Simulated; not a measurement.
A plane-wave DFT run (scalar-relativistic PAW potentials unless the input names others): input and command.

```yaml
crystal:
  lattice:
    - [0.0, 2.1839935596, 2.1839935596]
    - [2.1839935596, 0.0, 2.1839935596]
    - [2.1839935596, 2.1839935596, 0.0]
  atoms:
    - { symbol: Al, position: [-0.0222842665, -0.0222842665, 0.0222842665], spin: 2.0 }
    - { symbol: "N", position: [0.7929259508, 0.7929259508, 0.7070740492] }
basis:
  ecutwfc: 420
kpoints:
  mp_grid: { grid: [10, 10, 10] }
hamiltonian:
  xc: lda
scf:
  occupations: { method: gaussian, width: 0.05 }
  max_iter: 50
output:
  forces: true
  eigenvalues: true
  stress: true
```

```bash
dft run input.yaml --threads 2 --pin off --max-ram 5120MiB --backend cpu --events-out ev --progress --plain --runs-dir out
```

Question: What is wrong with this input?

Answer: The program refuses it, because of a moment without spin polarisation (crystal.atoms[0].spin: not typed → 2.0). Without that key it is accepted.

Abridged log:
```
Error: inconsistent input (magnetization.spin_polarized): false but per-atom `spin:`, `per_species`, `initial_magnetization`, `magnetic_field`, or `spin_locking` is set
```